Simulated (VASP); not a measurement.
# HfS2 (P-3m1) in VASP: further runs

Aim: see how the results for HfS2 move with the level of theory and the settings. Levels: PBE, LDA, PBEsol. Tasks: single point, relaxation of cell and atoms, atomic charges.

Program: VASP 6.6.1. These are calculated values, not measurements. Logs are shortened: lines on timing, memory, paths and dates and some standing lists are left out, and cuts for length are marked.

**1. The crystal as given**

The structure is trigonal, space group P-3m1 (No. 164). The conventional cell has a = 3.640 Å, b = 3.640 Å, c = 6.056 Å, α = 90.00°, β = 90.00°, γ = 120.00°. Around Hf (site symmetry -3m) lie 6 S at 2.54 Å. Around S (site symmetry 3m) lie 3 Hf at 2.54 Å.

The cell is a database's computed one.

**2. Single point, PBE**

Input file run.py:

```python
from ase.calculators.vasp import Vasp
from ase.dft.bandgap import bandgap
from ase.io import read

atoms = read('HfS2.cif', primitive_cell=True, subtrans_included=False)
calc = Vasp(
    directory='calc',
    xc='pbe',
    pp='PBE',
    setups='minimal',
    prec='Accurate',
    encut=500,
    ediff=1e-06,
    ismear=0,
    sigma=0.02,
    lreal=False,
    lasph=True,
    nelm=100,
    algo='Fast',
    isif=2,
    lwave=False,
    lcharg=False,
    kpts=[8, 8, 5],
    gamma=True,
    nbands=15,
)
atoms.calc = calc

print('energy (eV):', atoms.get_potential_energy())
print('free energy (eV):', atoms.get_potential_energy(force_consistent=True))
print('forces (eV/A):')
print(atoms.get_forces())
print('stress (eV/A^3, Voigt):', atoms.get_stress())
print('Fermi level (eV):', calc.get_fermi_level())
gap, top, bottom = bandgap(calc)
print('band gap (eV):', gap, 'from (spin, k, band)', top, 'to', bottom)
```

Input file HfS2.cif:

```cif
data_HfS2
_cell_length_a 3.63966418
_cell_length_b 3.63966418
_cell_length_c 6.05556247
_cell_angle_alpha 90.00000000
_cell_angle_beta 90.00000000
_cell_angle_gamma 120.00000000
_space_group_name_H-M_alt 'P-3m1'
_space_group_name_Hall '-P 3 2"'
_space_group_IT_number 164
loop_
_space_group_symop_operation_xyz
'x,y,z'
'-x,-y,-z'
'-y,x-y,z'
'y,-x+y,-z'
'-x+y,-x,z'
'x-y,x,-z'
'y,x,-z'
'-y,-x,z'
'x-y,-y,-z'
'-x+y,y,z'
'-x,-x+y,-z'
'x,x-y,z'
loop_
_atom_site_label
_atom_site_type_symbol
_atom_site_symmetry_multiplicity
_atom_site_Wyckoff_symbol
_atom_site_fract_x
_atom_site_fract_y
_atom_site_fract_z
_atom_site_occupancy
Hf1 Hf 1 a 0.0000000000 0.0000000000 0.0000000000 1
S1 S 2 d 0.3333333333 0.6666666667 0.2360479500 1
```

Potentials or basis: VASP PAW PBE potentials, release 64 (Hf, S).

Started as:

```bash
> python run.py
```

What it wrote:

```text
energy (eV): -22.94266505
free energy (eV): -22.94266505
forces (eV/A):
[[ 0.          0.          0.        ]
 [-0.         -0.          0.11905389]
 [-0.          0.         -0.11905389]]
stress (eV/A^3, Voigt): [-0.00316837 -0.00316837 -0.0106867   0.         -0.          0.        ]
Fermi level (eV): 3.10875515
band gap (eV): 1.1991 from (spin, k, band) (0, np.int64(1), np.int64(7)) to (0, np.int64(32), np.int64(8))
```

OUTCAR:

```text
ENCUT = 500.000000
   EDIFF = 1.00e-06
   GGA = PE
   PREC = Accurate
   ISIF = 2
   ISMEAR = 0
   NELM = 100
   LASPH = .TRUE.
   LREAL = .FALSE.

 ion  position               nearest neighbor table
   1  0.000  0.000  0.000-   2 2.54   3 2.54   3 2.54   2 2.54   3 2.54   2 2.54
   2  0.333  0.667  0.236-   1 2.54   1 2.54   1 2.54
   3  0.667  0.333  0.764-   1 2.54   1 2.54   1 2.54

  LATTYP: Found a hexagonal cell.
 ALAT       =     3.6396641800
 C/A-ratio  =     1.6637695596

  Lattice vectors:

 A1 = (   3.6396641800,   0.0000000000,   0.0000000000)
 A2 = (  -1.8198320900,   3.1520416411,   0.0000000000)
 A3 = (   0.0000000000,   0.0000000000,   6.0555624700)

Analysis of symmetry for initial positions (statically):
=====================================================================
 Subroutine PRICEL returns:
 Original cell was already a primitive cell.

 Routine SETGRP: Setting up the symmetry group for a
 hexagonal supercell.

 Subroutine GETGRP returns: Found 12 space group operations
 (whereof 12 operations were pure point group operations)
 out of a pool of 24 trial point group operations.

The static configuration has the point symmetry D_3d.

Analysis of symmetry for dynamics (positions and initial velocities):
=====================================================================
 Subroutine PRICEL returns:
 Original cell was already a primitive cell.

 Routine SETGRP: Setting up the symmetry group for a
 hexagonal supercell.

 Subroutine GETGRP returns: Found 12 space group operations
 (whereof 12 operations were pure point group operations)
 out of a pool of 24 trial point group operations.

The dynamic configuration has the point symmetry D_3d.

 Subroutine INISYM returns: Found 12 space group operations
 (whereof 12 operations are pure point group operations),
 and found     1 'primitive' translations

----------------------------------------------------------------------------------------

                                     Primitive cell

  volume of cell :      69.4717

  direct lattice vectors                    reciprocal lattice vectors
     3.639664180  0.000000000  0.000000000     0.274750623  0.158627346  0.000000000
    -1.819832090  3.152041641  0.000000000     0.000000000  0.317254692  0.000000000
     0.000000000  0.000000000  6.055562470     0.000000000  0.000000000  0.165137426

  length of vectors
     3.639664180  3.639664180  6.055562470     0.317254692  0.317254692  0.165137426

  position of ions in fractional coordinates (direct lattice)
     0.000000000  0.000000000  0.000000000
     0.333333333  0.666666667  0.236047950
     0.666666667  0.333333333  0.763952050

  ion indices of the primitive-cell ions
   primitive index   ion index
                 1           1
                 2           2
                 3           3

----------------------------------------------------------------------------------------

 KPOINTS: KPOINTS created by Atomic Simulation Env

Automatic generation of k-mesh.
 Grid dimensions read from file:
 generate k-points for:    8    8    5

 Generating k-lattice:

  Cartesian coordinates                     Fractional coordinates (reciprocal lattice)
     0.034343828  0.019828418  0.000000000     0.125000000 -0.000000000  0.000000000
     0.000000000  0.039656836  0.000000000     0.000000000  0.125000000  0.000000000
[... 46 lines left out ...]
   NGX,Y,Z   is equivalent  to a cutoff of  12.79, 12.79, 13.18 a.u.
   NGXF,Y,Z  is equivalent  to a cutoff of  25.58, 25.58, 26.36 a.u.
 SYSTEM =  unknown system
   PREC   = accura    normal or accurate (medium, high low for compatibility)
   ISTART =      0    job   : 0-new  1-cont  2-samecut
   ICHARG =      2    charge: 1-file 2-atom 10-const
   ISPIN  =      1    spin polarized calculation?
   LNONCOLLINEAR =      F non collinear calculations
   LSORBIT =      F    spin-orbit coupling
   LASPH  =      T    aspherical Exc in radial PAW
   ENCUT  =  500.0 eV  36.75 Ry    6.06 a.u.   6.64  6.64 11.04*2*pi/ulx,y,z
   NELM   =    100;   NELMIN=  2; NELMDL= -5     # of ELM steps
   EDIFF  = 0.1E-05   stopping-criterion for ELM
   LREAL  =      F    real-space projection
   EDIFFG = 0.1E-04   stopping-criterion for IOM
   NSW    =      0    number of steps for IOM
   IBRION =     -1    ionic relax: 0-MD 1-quasi-New 2-CG
   NFREE  =      0    steps in history (QN), initial steepest desc. (CG)
   ISIF   =      2    stress and relaxation
   ISYM   =      2    0-nonsym 1-usesym 2-fastsym
   POTIM  = 0.5000    time-step for ionic-motion
   TEBEG  =    0.0;   TEEND  =   0.0 temperature during run
   PSTRESS=    0.0 pullay stress
   NELECT =      16.0000    total number of electrons
   NUPDOWN=      -1.0000    fix difference up-down
   EMIN   =  10.00;   EMAX   =-10.00  energy-range for DOS
   EFERMI =   0.00;   METHOD = LEGACY
   ISMEAR =     0;   SIGMA  =   0.02  broadening in eV -4-tet -1-fermi 0-gaus
   EFERMI_NEDOS =   21; number of points for ismear=-14 and -15
   IALGO  =     68    algorithm
   IMIX   =      4    mixing-type and parameters
     AMIX     =   0.40;   BMIX     =  1.00
     AMIX_MAG =   1.60;   BMIX_MAG =  1.00
  volume/ion in A,a.u.               =      23.16       156.27
  Fermi-wavevector in a.u.,A,eV,Ry     =   1.003488  1.896318 13.700909  1.006988
  Thomas-Fermi vector in A             =   2.136043
   LORBIT       =      0    0 simple, 1 ext, 2 COOP (PROOUT), +10 PAW based schemes
   GGA     = PE    functional components
   LHFCALC =     F    Hartree Fock is set to
   AEXX    =    0.0000 exact exchange contribution
   IVDW    =     0    specifies the selected vdW correction
   LEPSILON=     F    determine dielectric tensor
   LRPA    =     F    only Hartree local field effects (RPA)
 non-spin polarized calculation
 RMM-DIIS sequential band-by-band and
 Gauss-broadening in eV      SIGMA  =   0.02
  energy-cutoff  :      500.00
  volume of cell :       69.47
 maximum number of plane-waves:      1792
 NGX is ok and might be reduce to    28
   NGX = 13   NGY = 13   NGZ = 23

 number of electron      16.0000002 magnetization

 Free energy of the ion-electron system (eV)
  ---------------------------------------------------
  ext. energy  EPLUGINS =         0.00000000
  ---------------------------------------------------
  free energy    TOTEN  =       -22.94266505 eV

  energy without entropy =      -22.94266505  energy(sigma->0) =      -22.94266505

 E-fermi :   3.1088     XC(G=0):  -9.3313

 val. band max:        2.9670212918   @ k =   0.1250   0.0000   0.0000
 cond. band min:       4.1661360665   @ k =   0.5000   0.0000   0.4000
 fundamental gap:      1.1991147747
 Fermi energy:         3.1087551526

 k-point     1 :       0.0000    0.0000    0.0000
  band No.  band energies     occupation
      1      -9.9983      2.00000
      2      -8.3977      2.00000
      3      -1.5623      2.00000
      4       0.2329      2.00000
      5       0.2329      2.00000
      6       2.9072      2.00000
      7       2.9320      2.00000
      8       2.9320      2.00000
      9       4.9776      0.00000
     10       4.9776      0.00000
     11       5.6509      0.00000
     12       8.5210      0.00000
     13       8.5429      0.00000
     14       8.5429      0.00000
[... 401 lines left out ...]
      2      -8.5308      2.00000
      3      -1.0523      2.00000
      4      -0.5010      2.00000
      5       0.1914      2.00000
      6       0.6968      2.00000
      7       0.9072      2.00000
      8       1.7408      2.00000
      9       5.5128      0.00000
     10       6.1369      0.00000
     11       6.9679      0.00000
     12       8.2838      0.00000
     13       9.6388      0.00000
     14      10.7943      0.00000
     15      11.2591      0.00000

 [... further k-points ...]

------------------------ aborting loop because EDIFF is reached ----------------------------------------

  FORCE on cell =-STRESS in cart. coord.  units (eV):
  Direction    XX          YY          ZZ          XY          YZ          ZX
  --------------------------------------------------------------------------------------
  -------------------------------------------------------------------------------------
  Total        0.2201119      0.2201119      0.7424226      0.0000000     -0.0000000      0.0000000
  in kB        5.0762899      5.0762899     17.1219822      0.0000000     -0.0000000      0.0000000
  external PRESSURE =       9.0915207 kB  Pullay stress =       0.0000000 kB

 VOLUME and BASIS-vectors are now :
 -----------------------------------------------------------------------------
  energy-cutoff  :      500.00
  volume of cell :       69.47
      direct lattice vectors                 reciprocal lattice vectors
     3.639664180  0.000000000  0.000000000     0.274750623  0.158627346  0.000000000
    -1.819832090  3.152041641  0.000000000     0.000000000  0.317254692  0.000000000
     0.000000000  0.000000000  6.055562470     0.000000000  0.000000000  0.165137426

 POSITION                                       TOTAL-FORCE (eV/Angst)
 -----------------------------------------------------------------------------------
      0.00000      0.00000      0.00000         0.000000      0.000000      0.000000
     -0.00000      2.10136      1.42940        -0.000000     -0.000000      0.119054
      1.81983      1.05068      4.62616        -0.000000      0.000000     -0.119054
 -----------------------------------------------------------------------------------
    total drift:                                0.000000     -0.000000     -0.000000

  FREE ENERGIE OF THE ION-ELECTRON SYSTEM (eV)
  ---------------------------------------------------
  free  energy   TOTEN  =       -22.9426650526 eV

  energy  without entropy=      -22.9426650526  energy(sigma->0) =      -22.94266505
```

INCAR:

```text
ENCUT = 500.000000
SIGMA = 0.020000
EDIFF = 1.00e-06
ALGO = Fast
GGA = PE
PREC = Accurate
ISIF = 2
ISMEAR = 0
NBANDS = 15
NELM = 100
LASPH = .TRUE.
LCHARG = .FALSE.
LWAVE = .FALSE.
LREAL = .FALSE.
```

Run time: 54 s. Hardware: 1 thread of Intel Xeon Platinum 8488C (Sapphire Rapids), shared host; peak memory 0.21 GiB.

What came out:

```
Free energy            : -22.9427 eV
Pressure               : 0.9 GPa
Largest force          : 0.119 eV/Å
Band gap on the k mesh : 1.20 eV, indirect (least direct gap 1.91 eV)
```

Forces in eV/Å, atoms in the order of the input:
```
Hf   0.000  0.000  0.000
S    0.000  0.000  0.119
S    0.000  0.000 -0.119
```

Caveat: spin-orbit coupling is left out, which moves the levels of the heavy elements; an odd mesh through Γ misses points on the zone boundary, where band edges often lie; this functional lacks dispersion, which binds the layers, so the pressure and a relaxed spacing across them are unreliable.

**3. Relaxation of cell and atoms, LDA (volume scaled by 0.96)**

Input file run.py:

```python
from ase.calculators.vasp import Vasp
from ase.filters import FrechetCellFilter
from ase.optimize import FIRE
from ase.spacegroup import crystal

atoms = crystal(
    ['Hf', 'S'],
    basis=[[0.0, 0.0, 0.0], [0.3333333333, 0.6666666667, 0.23604795]],
    spacegroup=164,
    setting=1,
    cellpar=[3.5904735, 3.5904735, 5.97372051, 90.0, 90.0, 120.0],
    primitive_cell=True,
)
calc = Vasp(
    directory='calc',
    xc='lda',
    pp='LDA',
    setups='recommended',
    prec='Accurate',
    encut=600,
    ediff=1e-06,
    ismear=-1,
    sigma=0.05,
    lreal=False,
    lasph=True,
    nelm=80,
    algo='Normal',
    isif=2,
    lwave=False,
    lcharg=False,
    kpts=[8, 8, 5],
    gamma=True,
)
atoms.calc = calc
opt = FIRE(FrechetCellFilter(atoms), trajectory='relax.traj')
converged = opt.run(fmax=0.01, steps=40)
print('converged:', converged)

print('energy (eV):', atoms.get_potential_energy())
print('free energy (eV):', atoms.get_potential_energy(force_consistent=True))
print('forces (eV/A):')
print(atoms.get_forces())
print('stress (eV/A^3, Voigt):', atoms.get_stress())
print('Fermi level (eV):', calc.get_fermi_level())
print('cell (A, degrees):', atoms.cell.cellpar())
print('volume (A^3):', atoms.get_volume())
print('scaled positions:')
print(atoms.get_scaled_positions())
```

Potentials or basis: VASP PAW LDA potentials, release 64 (Hf_pv, S).

Started as:

```bash
> python run.py
```

It took 23 min on 1 thread of Intel Xeon Platinum 8488C (Sapphire Rapids), shared host; peak memory 0.18 GiB.

It converged, with:

```
Free energy                            : -24.8767 eV
Relaxed volume                         : 20.67 Å³/atom
Relaxed cell                           : a = 3.554 Å, b = 3.554 Å, c = 5.670 Å, α = 90.00°, β = 90.00°, γ = 120.00°
Space group after relaxing (to 0.05 Å) : P-3m1 (No. 164)
Energy gained by relaxing              : 9.9 meV/atom
Ionic steps                            : 29
Pressure after relaxing                : 0.1 GPa
Largest force after relaxing           : 0.009 eV/Å
Band gap on the k mesh                 : 0.64 eV, indirect (least direct gap 1.61 eV)
```

Forces in eV/Å, atoms in the order of the input:
```
Hf   0.000  0.000  0.000
S    0.000  0.000 -0.009
S    0.000  0.000  0.009
```

Step by step:
| step | energy change (eV) | largest force (eV/Å) | pressure (GPa) | volume (Å³) |
| --- | --- | --- | --- | --- |
| 1 | 0.0000 | 0.2605 | -0.33 | 66.69 |
| 2 | -0.0015 | 0.2318 | -0.44 | 66.66 |
| 3 | -0.0040 | 0.1805 | -0.63 | 66.59 |
| 4 | -0.0068 | 0.1182 | -0.82 | 66.45 |
| 5 | -0.0095 | 0.0606 | -0.93 | 66.22 |
| 6 | -0.0119 | 0.0223 | -0.89 | 65.89 |
| 7 | -0.0141 | 0.0105 | -0.67 | 65.46 |
| 8 | -0.0158 | 0.0228 | -0.31 | 64.96 |
| 9 | -0.0171 | 0.0474 | 0.12 | 64.41 |
| 10 | -0.0184 | 0.0601 | 0.41 | 63.90 |
| 11 | -0.0207 | 0.0425 | 0.43 | 63.49 |
| 12 | -0.0239 | 0.0041 | 0.14 | 63.20 |
| 13 | -0.0270 | 0.0446 | -0.23 | 62.96 |
| 14 | -0.0292 | 0.0248 | -0.28 | 62.61 |
| 15 | -0.0289 | 0.0597 | 0.16 | 62.08 |
| 16 | -0.0290 | 0.0495 | 0.10 | 62.09 |
| 17 | -0.0291 | 0.0311 | 0.01 | 62.11 |
| 18 | -0.0293 | 0.0087 | -0.09 | 62.13 |
| 19 | -0.0294 | 0.0119 | -0.17 | 62.14 |
| 20 | -0.0295 | 0.0251 | -0.20 | 62.12 |
| 21 | -0.0295 | 0.0285 | -0.15 | 62.08 |
| 22 | -0.0295 | 0.0228 | -0.05 | 62.03 |
| 23 | -0.0295 | 0.0094 | 0.09 | 61.97 |
| 24 | -0.0295 | 0.0095 | 0.09 | 61.98 |
| 25 | -0.0295 | 0.0096 | 0.08 | 61.98 |
| 26 | -0.0295 | 0.0097 | 0.08 | 61.99 |
| 27 | -0.0295 | 0.0097 | 0.07 | 61.99 |
| 28 | -0.0296 | 0.0097 | 0.06 | 62.00 |
| 29 | -0.0296 | 0.0095 | 0.05 | 62.01 |

Final structure:
```
Hf S
1.0
     3.55361    0.00000    0.00000
    -1.77681    3.07752    0.00000
     0.00000    0.00000    5.67039
Hf S
1 2
Direct
  0.00000 0.00000 0.00000
  0.33333 0.66667 0.25477
  0.66667 0.33333 0.74523
```

Levels at points of the mesh, in eV from the valence-band top:
| k point | band 8 | band 9 | band 10 | band 11 | band 12 | band 13 | band 14 | band 15 |
| --- | --- | --- | --- | --- | --- | --- | --- | --- |
| (0.00, 0.00, 0.00) | -3.05 | -0.17 | -0.17 | 0.00 | 1.68 | 1.68 | 2.22 | 5.16 |
| (0.50, 0.00, 0.00) | -2.97 | -2.74 | -2.42 | -1.56 | 0.80 | 3.94 | 4.06 | 6.02 |

Caveat: spin-orbit coupling is left out, which moves the levels of the heavy elements; an odd mesh through Γ misses points on the zone boundary, where band edges often lie.

(Part 1 of 2 ends here.)
